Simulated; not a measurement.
**CdS: stiffness from a series of strains**

```
CELL_PARAMETERS angstrom
4.13480 0.00000 0.00000
-2.06740 3.58084 0.00000
0.00000 0.00000 6.74900
ATOMIC_POSITIONS crystal
Cd 0.33333 0.66667 0.00000
Cd 0.66667 0.33333 0.50000
S 0.33333 0.66667 0.38500
S 0.66667 0.33333 0.88500
```

Atoms are numbered in the order listed.

The cell is COD entry 9008862, as deposited and not checked against the literature; nothing was relaxed. It differs from other determinations.

All numbers below come from an electronic-structure code, DFT, PBEsol, all-electron LAPW, scalar-relativistic.

Numerical set-up: a Γ-centred 7×7×4 k mesh, Fermi–Dirac smearing of 0.01 eV, basis error target 1 meV/atom, no spin polarisation.

The strain is applied along the Cartesian axes of the cell as listed (the other components stay zero). Fractional coordinates are held (clamped ions).

σ is the change of stress from the unstrained cell, whose pressure is -0.53 GPa (positive in compression); in σ tension is positive, so slopes are stress–strain coefficients at that pressure.

Only quantities that a quadratic follows smoothly over the whole series are listed; rougher ones are left out.

```
    εzz  σzz (GPa)  σxx (GPa)
-0.0300      -3.65      -0.82
-0.0100      -1.08      -0.26
 0.0000       0.00       0.00
 0.0100       0.96       0.25
 0.0200       1.81       0.48
 0.0300       2.57       0.71
```

(1) Fit the series and read off the stiffness at zero strain.

(2) One run, at εzz = -0.0200, is withheld. Predict its row.

## Answers

(1) Least-squares fits y = p0 + p1 x + p2 x² to the rows give σzz (GPa): p1 = 103, p2 = -600; σxx (GPa): p1 = 25.5, p2 = -62. So C33 = 103 GPa and C13 = 25 GPa, for these axes.

(2) The fits give -2.31, -0.53; the run gave -2.29, -0.53.

Time and hardware: 7 timed runs behind this (inputs of 4 atoms) took 44 to 54 s of wall time each (median 54 s), on one thread of Arm Neoverse V2 or Intel Xeon 6975P-C (Granite Rapids). Launch command: `dft run input.yaml --threads 1 --pin off --max-ram 6144MiB --backend cpu --events-out ev --progress --plain --runs-dir out`. The hosts were shared, and the program was a development build.
